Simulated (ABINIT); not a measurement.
# TaS2 (P6_3/mmc) in ABINIT: settings compared, part 2 of 2

ABINIT 10.8.3 (patched build). Earlier steps stand in the parts before.

## Step 5: Single point, PBEsol

Input file run.abi:

```
# Pseudopotentials
pp_dirpath "./"
pseudos "Ta.GGA_PBE-JTH.xml, S.GGA_PBE-JTH.xml"

# Structure
acell 6.3088888683 6.3088888682 23.7180914662
rprim
     1.0000000000     0.0000000000     0.0000000000
    -0.5000000000     0.8660254038     0.0000000000
     0.0000000000     0.0000000000     1.0000000000
ntypat 2
znucl 73 16
natom 6
typat 1 1 2 2 2 2
xred
     0.0000000000     0.0000000000     0.7500000000
     0.0000000000     0.0000000000     0.2500000000
     0.3333333333     0.6666666667     0.3734672200
     0.6666666667     0.3333333333     0.8734672200
     0.6666666667     0.3333333333     0.6265327800
     0.3333333333     0.6666666667     0.1265327800

# Plane-wave basis
ecut 20.0
pawecutdg 40.0

# k points
kptopt 1
ngkpt 5 5 2
nshiftk 1
shiftk 0.0 0.0 0.0

# Exchange and correlation
ixc -116133

# Bands and occupations
nband 30
occopt 3
tsmear 0.05 eV

# SCF cycle
nstep 100
tolvrs 1.0e-9

# Output
iomode 3
prtwf 0
prteig 0
prtebands 0
prtden 1
prtvha 1
prtvclmb 1
prtpot 1
```

Potentials or basis: JTH PAW PBE v2.0.

Run with:

```
abinit run.abi > log 2>&1
```

run.abo:

```text
.Version 10.8.3 of ABINIT
 Symmetries : space group P6_3/m m c (#194); Bravais hP (primitive hexag.)
================================================================================
 Values of the parameters that define the memory need of the present run
     intxc =       0    ionmov =       0      iscf =      17    lmnmax =      18
     lnmax =       6     mgfft =      96  mpssoang =       3    mqgrid =    6753
     natom =       6  nloc_mem =       2    nspden =       1   nspinor =       1
    nsppol =       1      nsym =      24    n1xccc =       1    ntypat =       2
    occopt =       3   xclevel =       2
       mpw =        3508          nfft =       69984          nkpt =          10
 PAW method is used; the additional fine FFT grid is defined by:
   mgfftf=       144    nfftf =    186624
================================================================================
================================================================================

--------------------------------------------------------------------------------
------------- Echo of variables that govern the present computation ------------
--------------------------------------------------------------------------------
 -outvars: echo values of preprocessed input variables --------
            acell      6.3088888683E+00  6.3088888682E+00  2.3718091466E+01 Bohr
              amu      1.80947900E+02  3.20660000E+01
             ecut      2.00000000E+01 Hartree
[... 283 lines left out ...]

-Cartesian components of stress tensor (GPa)         [Pressure= -2.9141E+00 GPa]
- sigma(1 1)=  3.55302880E+00  sigma(3 2)=  0.00000000E+00
- sigma(2 2)=  3.55302880E+00  sigma(3 1)=  0.00000000E+00
- sigma(3 3)=  1.63615350E+00  sigma(2 1)= -3.39116484E-09

== END DATASET(S) ==============================================================
================================================================================

 -outvars: echo values of variables after computation  --------
            acell      6.3088888683E+00  6.3088888682E+00  2.3718091466E+01 Bohr
           etotal     -1.5952254470E+02
            fcart      8.5360363112E-29 -1.5195538825E-27  3.6140072416E-20
                       9.3419897622E-46  1.5852643206E-27  3.6140072416E-20
                      -8.5360363112E-29 -2.8748316695E-28 -1.9469126491E-03
                      -1.2804054467E-28 -2.1355892402E-28 -1.9469126491E-03
                       8.5360363112E-29  2.0534511925E-28  1.9469126491E-03
                       4.2680181556E-29  2.2998653356E-28  1.9469126491E-03
            rprim      1.0000000000E+00  0.0000000000E+00  0.0000000000E+00
                      -5.0000000000E-01  8.6602540380E-01  0.0000000000E+00
                       0.0000000000E+00  0.0000000000E+00  1.0000000000E+00
           strten      1.2076499428E-04  1.2076499422E-04  5.5611727247E-05
                       0.0000000000E+00  0.0000000000E+00 -1.1526334997E-13
           xangst      0.0000000000E+00  0.0000000000E+00  9.4133051111E+00
                       0.0000000000E+00  0.0000000000E+00  3.1377683704E+00
                       1.7639201056E-11  1.9274955437E+00  4.6874145212E+00
                       1.6692601065E+00  9.6374777183E-01  1.0962951262E+01
                       1.6692601065E+00  9.6374777183E-01  7.8636589604E+00
                       1.7639201056E-11  1.9274955437E+00  1.5881222196E+00
             xred      0.0000000000E+00  0.0000000000E+00  7.5000000000E-01
                       0.0000000000E+00  0.0000000000E+00  2.5000000000E-01
                       3.3333333333E-01  6.6666666667E-01  3.7346722000E-01
                       6.6666666667E-01  3.3333333333E-01  8.7346722000E-01
                       6.6666666667E-01  3.3333333333E-01  6.2653278000E-01
                       3.3333333333E-01  6.6666666667E-01  1.2653278000E-01
 Calculation completed.
```

Results:

* Free energy: -4340.8296 eV
* Pressure: -2.9 GPa
* Largest force: 0.100 eV/Å
* Band gap on the k mesh: none (metal or under the smearing width)
* Valence electrons inside the program's atomic spheres: Ta 10.56; S 3.59

Forces in eV/Å, atoms in the order of the input:
```
Ta   0.000  0.000  0.000
Ta   0.000  0.000  0.000
S    0.000  0.000 -0.100
S    0.000  0.000 -0.100
S    0.000  0.000  0.100
S    0.000  0.000  0.100
```

Levels at points of the mesh, in eV from the Fermi level:
```
           k point  band 22  band 23  band 24  band 25  band 26  band 27
(0.00, 0.00, 0.00)    -1.46    -1.46    -0.55     0.56     1.47     3.05
(0.00, 0.00, 0.50)    -1.47    -1.47    -1.47     1.18     1.18     3.08
```

Caveat: the k mesh is coarse (spacing up to 0.43 Å⁻¹), so the values aren't converged; the PAW data sets were made with another functional, which shifts forces and pressure a little; this functional lacks dispersion, which binds the layers, so the pressure and a relaxed spacing across them are unreliable.

## Step 6: Single point, LDA

Input file run.abi:

```
pp_dirpath "./"
pseudos "Ta.LDA_PW-JTH.xml, S.LDA_PW-JTH.xml"

acell 3.3385202152 3.3385202152 12.55107349 Angstrom
rprim
     1.0000000000     0.0000000000     0.0000000000
    -0.5000000000     0.8660254038     0.0000000000
     0.0000000000     0.0000000000     1.0000000000
ntypat 2
znucl 73 16
natom 6
typat 1 1 2 2 2 2
xred
     0.0000000000     0.0000000000     0.7500000000
     0.0000000000     0.0000000000     0.2500000000
     0.3333333333     0.6666666667     0.3734672200
     0.6666666667     0.3333333333     0.8734672200
     0.6666666667     0.3333333333     0.6265327800
     0.3333333333     0.6666666667     0.1265327800

ecut 20.0
pawecutdg 40.0

kptopt 1
ngkpt 7 7 2
nshiftk 1
shiftk 0.0 0.0 0.0

ixc 7

nband 30
occopt 3
tsmear 0.05 eV

nstep 100
tolvrs 1.0e-9

iomode 3
prtwf 0
prtden 0
prteig 0
prtebands 0
```

Potentials or basis: JTH PAW LDA v2.0.

Run with:

```
abinit run.abi > log 2>&1
```

It converged, with:

```
Free energy                                           : -4359.4612 eV
Pressure                                              : -5.7 GPa
Largest force                                         : 0.270 eV/Å
Band gap on the k mesh                                : none (metal or under the smearing width)
Valence electrons inside the program's atomic spheres : Ta 10.58; S 3.60
```

Forces on the atoms (eV/Å):
```
Ta   0.000  0.000  0.000
Ta   0.000  0.000  0.000
S    0.000  0.000 -0.270
S    0.000  0.000 -0.270
S    0.000  0.000  0.270
S    0.000  0.000  0.270
```

Stress tensor (GPa, compression positive):
```
-6.41  0.00  0.00
 0.00 -6.41  0.00
 0.00  0.00 -4.31
```

Levels at points of the mesh, in eV from the Fermi level:
```tsv
k point	band 22	band 23	band 24	band 25	band 26	band 27
(0.00, 0.00, 0.00)	-1.31	-1.31	-0.38	0.66	1.59	3.17
(0.00, 0.00, 0.50)	-1.32	-1.32	-1.32	1.30	1.30	3.21
```

The run has no spin-orbit coupling, so splittings on Ta are missing.

## Step 7: Single point, PBE

Edit run.abi of step 6 so:

```diff
@@ -1,5 +1,7 @@
+# Pseudopotentials
 pp_dirpath "./"
-pseudos "Ta.LDA_PW-JTH.xml, S.LDA_PW-JTH.xml"
+pseudos "Ta.GGA_PBE-JTH.xml, S.GGA_PBE-JTH.xml"
 
-acell 3.3385202152 3.3385202152 12.55107349 Angstrom
+# Structure
+acell 6.3088888683 6.3088888682 23.7180914662
 rprim
@@ -20,2 +22,3 @@
 
+# Plane-wave basis
 ecut 20.0
@@ -23,4 +26,5 @@
 
+# k points
 kptopt 1
-ngkpt 7 7 2
+ngkpt 5 5 2
 nshiftk 1
@@ -28,4 +32,6 @@
 
-ixc 7
+# Exchange and correlation
+ixc 11
 
+# Bands and occupations
 nband 30
@@ -34,2 +40,3 @@
 
+# SCF cycle
 nstep 100
@@ -37,2 +44,3 @@
 
+# Output
 iomode 3
@@ -42 +50,2 @@
 prtebands 0
+enunit 1
```

Potentials or basis: JTH PAW PBE v2.0.

Run with:

```
abinit run.abi > log 2>&1
```

run.abo:

```text
.Version 10.8.3 of ABINIT
 Symmetries : space group P6_3/m m c (#194); Bravais hP (primitive hexag.)
================================================================================
 Values of the parameters that define the memory need of the present run
     intxc =       0    ionmov =       0      iscf =      17    lmnmax =      18
     lnmax =       6     mgfft =      96  mpssoang =       3    mqgrid =    6753
     natom =       6  nloc_mem =       2    nspden =       1   nspinor =       1
    nsppol =       1      nsym =      24    n1xccc =       1    ntypat =       2
    occopt =       3   xclevel =       2
       mpw =        3508          nfft =       69984          nkpt =          10
 PAW method is used; the additional fine FFT grid is defined by:
   mgfftf=       144    nfftf =    186624
================================================================================
================================================================================

--------------------------------------------------------------------------------
------------- Echo of variables that govern the present computation ------------
--------------------------------------------------------------------------------
 -outvars: echo values of preprocessed input variables --------
            acell      6.3088888683E+00  6.3088888682E+00  2.3718091466E+01 Bohr
              amu      1.80947900E+02  3.20660000E+01
             ecut      2.00000000E+01 Hartree
           enunit           1
              ixc          11
         kptrlatt        5    0    0      0    5    0      0    0    2
          kptrlen      3.15444443E+01
            natom           6
            nband          30
            ngfft          27      27      96
          ngfftdg          36      36     144
             nkpt          10
            nstep         100
             nsym          24
           ntypat           2
           occopt           3
        pawecutdg      4.00000000E+01 Hartree
         pawxcdev           0
           prtden           0
        prtebands           0
           prteig           0
            prtwf           0
            rprim      1.0000000000E+00  0.0000000000E+00  0.0000000000E+00
[... 219 lines left out ...]
iteration_state     : {dtset: 1, }
comment             : Components of total free energy in Hartree
kinetic             :  2.97376595086636E+01
hartree             :  4.57731731723827E+01
xc                  : -3.11260665913805E+01
Ewald energy        : -1.04768850910617E+02
psp_core            :  1.01985742563400E+01
local_psp           : -8.52870714366924E+01
PAW spherical_terms : -2.39985935129433E+01
internal            : -1.59471175514247E+02
'-kT*entropy'       : -5.84264986781689E-04
total_energy        : -1.59471759779234E+02
total_energy_eV     : -4.33944765067902E+03
...

--- !EnergyTermsDC
iteration_state     : {dtset: 1, }
comment             : '"Double-counting" decomposition of free energy'
band_energy         : -2.54404014753014E+01
Ewald energy        : -1.04768850910617E+02
psp_core            :  1.01985742563400E+01
xc_dc               : -5.36703089196983E+01
PAW spherical_terms :  1.42098119784463E+01
internal            : -1.59471175070830E+02
'-kT*entropy'       : -5.84264986781689E-04
total_energy_dc     : -1.59471759335817E+02
total_energy_dc_eV  : -4.33944763861305E+03
...

--- !EnergyTermsWithPAWCore
iteration_state     : {dtset: 1, }
comment             : 'Components of total free energy, including PAW core contributions'
Total energy        : -3.28068533798929E+04
Total energy DC     : -3.28068533794494E+04
Total energy (eV)   : -8.92719958835532E+05
Total energy DC (eV): -8.92719958823466E+05
...

 Cartesian components of stress tensor (hartree/bohr^3)
  sigma(1 1)= -2.36292763E-05  sigma(3 2)=  0.00000000E+00
  sigma(2 2)= -2.36292764E-05  sigma(3 1)=  0.00000000E+00
  sigma(3 3)= -6.96318511E-05  sigma(2 1)= -1.13945329E-13

-Cartesian components of stress tensor (GPa)         [Pressure=  1.1463E+00 GPa]
- sigma(1 1)= -6.95197312E-01  sigma(3 2)=  0.00000000E+00
- sigma(2 2)= -6.95197313E-01  sigma(3 1)=  0.00000000E+00
- sigma(3 3)= -2.04863979E+00  sigma(2 1)= -3.35238732E-09

== END DATASET(S) ==============================================================
================================================================================

 -outvars: echo values of variables after computation  --------
            acell      6.3088888683E+00  6.3088888682E+00  2.3718091466E+01 Bohr
           etotal     -1.5947175934E+02
            fcart     -1.3159722646E-28 -9.6306860929E-28  1.4456028966E-19
                       3.9123499760E-29 -7.5977694124E-29  1.4456028966E-19
                       1.7783408982E-29 -6.3656986969E-29  2.8090109376E-03
                       1.7783408982E-29  5.5237837079E-28  2.8090109376E-03
                      -2.4896772574E-29  2.0739857045E-28 -2.8090109376E-03
                       8.1803681316E-29  3.4292634915E-28 -2.8090109376E-03
            rprim      1.0000000000E+00  0.0000000000E+00  0.0000000000E+00
                      -5.0000000000E-01  8.6602540380E-01  0.0000000000E+00
                       0.0000000000E+00  0.0000000000E+00  1.0000000000E+00
           strten     -2.3629276340E-05 -2.3629276393E-05 -6.9631851072E-05
                       0.0000000000E+00  0.0000000000E+00 -1.1394532912E-13
           xangst      0.0000000000E+00  0.0000000000E+00  9.4133051111E+00
                       0.0000000000E+00  0.0000000000E+00  3.1377683704E+00
                       1.7639201056E-11  1.9274955437E+00  4.6874145212E+00
                       1.6692601065E+00  9.6374777183E-01  1.0962951262E+01
                       1.6692601065E+00  9.6374777183E-01  7.8636589604E+00
                       1.7639201056E-11  1.9274955437E+00  1.5881222196E+00
             xred      0.0000000000E+00  0.0000000000E+00  7.5000000000E-01
                       0.0000000000E+00  0.0000000000E+00  2.5000000000E-01
                       3.3333333333E-01  6.6666666667E-01  3.7346722000E-01
                       6.6666666667E-01  3.3333333333E-01  8.7346722000E-01
                       6.6666666667E-01  3.3333333333E-01  6.2653278000E-01
                       3.3333333333E-01  6.6666666667E-01  1.2653278000E-01
 Calculation completed.
```

What came out:

- Free energy: -4339.4476 eV
- Pressure: 1.1 GPa
- Largest force: 0.144 eV/Å
- Band gap on the k mesh: none (metal or under the smearing width)
- Valence electrons inside the program's atomic spheres: Ta 10.55; S 3.61

Forces on the atoms (eV/Å):
```
Ta   0.000  0.000  0.000
Ta   0.000  0.000  0.000
S    0.000  0.000  0.144
S    0.000  0.000  0.144
S    0.000  0.000 -0.144
S    0.000  0.000 -0.144
```

Stress tensor (GPa, compression positive):
```
0.70 0.00 0.00
0.00 0.70 0.00
0.00 0.00 2.05
```

Caveat: the k mesh is coarse (spacing up to 0.43 Å⁻¹), so the values aren't converged; this functional lacks dispersion, which binds the layers, so the pressure and a relaxed spacing across them are unreliable.

## Step 8: The runs side by side

| level | potentials or basis | k mesh | mesh quality | gap on the mesh (eV) | pressure (GPa) | largest force (eV/Å) |
| --- | --- | --- | --- | --- | --- | --- |
| PBE | JTH PAW PBE v2.0 | 7 × 7 × 2 | not flagged | none | 1.3 | 0.21 |
| PBEsol | JTH PAW PBE v2.0 | 7 × 7 × 2 | not flagged | none | -2.8 | 0.03 |
| LDA | JTH PAW LDA v2.0 | 5 × 5 × 2 | coarse | none | -5.9 | 0.34 |
| PBEsol | JTH PAW PBE v2.0 | 5 × 5 × 2 | coarse | none | -2.9 | 0.10 |
| LDA | JTH PAW LDA v2.0 | 7 × 7 × 2 | not flagged | none | -5.7 | 0.27 |
| PBE | JTH PAW PBE v2.0 | 5 × 5 × 2 | coarse | none | 1.1 | 0.14 |

Alike in all rows: task single point; no spin polarisation; cell as given; cutoff (eV) 544; smearing fermi-dirac 0.05 eV.

Caveats: some runs use coarse meshes; this functional lacks dispersion, which binds the layers, so the pressure and a relaxed spacing across them are unreliable (some runs); the PAW data sets were made with another functional, which shifts forces and pressure a little (some runs).

Absolute energies hang on the potentials; compare differences alone.
